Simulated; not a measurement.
## In2Pt (Damiaoite) under changes of volume

One of the cells (21.479 Å³/atom); the others are scaled copies at fixed shape and fractional positions:

```
Pt In
1.0
     0.00000    3.18200    3.18200
     3.18200    0.00000    3.18200
     3.18200    3.18200    0.00000
Pt In
1 2
Direct
  0.00000 0.00000 0.00000
  0.75000 0.75000 0.75000
  0.25000 0.25000 0.25000
```

```yaml
Program: an electronic-structure code
Functional: LDA
Potentials_or_basis: all-electron LAPW, scalar-relativistic
Cutoff: 252 eV (chosen from the basis error)
Basis_error_allowed: 0.002 eV/atom
k_mesh: 7 × 7 × 7
Occupations: fermi-dirac, width 0.05 eV
Spin: no spin polarisation
```

| volume (Å³/atom) | energy over the lowest point (meV/atom) | pressure (GPa) |
| --- | --- | --- |
| 20.190 | 12.11 | 5.0 |
| 20.620 | ? | ? |
| 21.049 | 0.00 | -0.4 |
| 21.479 | 3.98 | -2.6 |
| 21.908 | 13.58 | -4.6 |
| 22.338 | 28.20 | -6.3 |
| 22.767 | 47.19 | -7.8 |

Task: What does the run at 20.620 Å³/atom give?

Result: Energy over the lowest point 2.42 meV/atom; pressure 2.2 GPa.

Worked out: A Birch-Murnaghan fit of order 3 (a polynomial in V^(-2/3)) to the other rows has its minimum at 20.99 Å³/atom with B0 = V·E''(V) = 118 GPa and B' = 5.1. It gives 2.43 meV/atom at 20.620 Å³/atom, against the run's 2.42, and -dE/dV = 2.2 GPa, against 2.2.

Energies are extrapolated to zero smearing.

Timing: 7 timed runs behind this (LDA single point; inputs of 3 atoms) needed 7.6 to 8.8 s of wall time each (median 8.2 s), on 2 threads of Arm Neoverse V2. Launch command: `dft run input.yaml --threads 2 --pin off --max-ram 6144MiB --backend cpu --events-out ev --progress --plain --runs-dir out`. The hosts were shared, and the program was a development build.
